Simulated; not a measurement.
Runs of the program on Ti2CN. It takes space group R-3m (No. 166, trigonal). The conventional cell has a = 3.027 Å, b = 3.027 Å, c = 14.867 Å, α = 90.00°, β = 90.00°, γ = 120.00°. Ti (site symmetry 3m) has 3 C at 2.14 Å and 3 N at 2.15 Å as nearest neighbours. N (site symmetry -3m) has 6 Ti at 2.15 Å as nearest neighbours. C (site symmetry -3m) is surrounded by 6 Ti at 2.14 Å. The cell comes from a database or a generator and needn't be the stable form of this composition.

```csv
task,level,cell,k mesh,points for each segment of the path,mesh quality,gap on the mesh (eV),pressure (GPa),relaxed volume (Å³/atom),largest force (eV/Å)
band structure,HSE06,as given,8 × 8 × 8,4,not flagged,none,-6.1,-,0.09
single point,PBE0,as given,8 × 8 × 8,-,not flagged,none,-6.4,-,(a)
relaxation of cell and atoms,HSE06,relaxed,6 × 6 × 6,-,coarse,none,0.0,(b),-
relaxation of cell and atoms,PBE0,relaxed,6 × 6 × 6,-,coarse,none,0.0,9.62,-
```

Alike in all rows: potentials or basis built-in PAW; no spin polarisation; cutoff (eV) 420; smearing fermi-dirac 0.05 eV.

Task: Estimate the missing entries.

Result: (a) 0.10; (b) 9.63.

Caveats: some runs use coarse meshes; the PAW data sets come from PBE, with cores solved anew for the run's functional, which leaves a small shift of forces and pressure; the thresholds are loose for stress (some runs); the plane-wave basis is chosen anew once the cell has moved, so the energies of steps on either side of that aren't comparable (some runs).

A gap of «none» marks a metal or a gap under the smearing width.

Wall time of the runs with 4 atoms in the input: PBE0 single point, 64 s; PBE0 cell relaxation, 2.7 min; HSE06 cell relaxation, 3.3 min; HSE06 band structure, 3.5 min. They ran on one NVIDIA H100 GPU, with 2 threads of AMD EPYC 7R13 (Zen 3). The times give a sense of scale, and aren't a controlled comparison. The hosts were shared, and the program was a development build.
